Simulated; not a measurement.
MnPt:

```
Pt Mn
1.0
     2.83000    0.00000    0.00000
     0.00000    2.83000    0.00000
     0.00000    0.00000    3.66000
Pt Mn
1 1
Direct
  0.50000 0.50000 0.50000
  0.00000 0.00000 0.00000
```

```yaml
Program: an electronic-structure code
Task: relaxation of cell and atoms
Functional: PBE
Dispersion: D4
Potentials_or_basis: built-in PAW
Cutoff: "420 eV (not typed: the program's choice for these potentials)"
k_mesh: 9 × 9 × 7
Occupations: fermi-dirac, width 0.05 eV
Spin: collinear spin, ferromagnetic start
Starting_moments: "[0.0, 4.0] μB"
```

At the start: volume 14.66 Å³/atom.

Problem. Where does the relaxation end?

Solution. It ends after 7 steps and the volume is 14.73 Å³/atom (+0.5 %); space group P4/mmm (No. 123, to 0.05 Å); moment 4.41 μB per cell.

Step by step:
```tsv
step	energy change (eV)	largest force (eV/Å)	volume (Å³)
1	0.0000	0.0000	29.31
2	-0.0178	0.0000	29.15
3	-0.0287	0.0000	29.79
4	-0.0343	0.0000	29.43
5	-0.0347	0.0000	29.46
6	-0.0347	0.0000	29.47
7	-0.0347	0.0000	29.47
```

Final structure:
```
Pt Mn
1.0
     2.92905    0.00000    0.00000
     0.00000    2.92905    0.00000
     0.00000    0.00000    3.43445
Pt Mn
1 1
Cartesian
  1.4645 1.4645 1.7172
  0.0000 0.0000 0.0000
```

Caveat: the plane-wave basis is chosen anew once the cell has moved, so the energies of steps on either side of that aren't comparable.

Run time: the PBE+D4 cell relaxation behind this (2 atoms in its input) needed 6.9 s on 2 threads of AMD EPYC 9R45 (Zen 5), with a peak memory of 0.43 GiB. Launch command: `dft run input.yaml --threads 2 --pin off --max-ram 5632MiB --backend cpu --events-out ev --progress --plain --runs-dir out`. The host was shared with other jobs. The program was a development build.
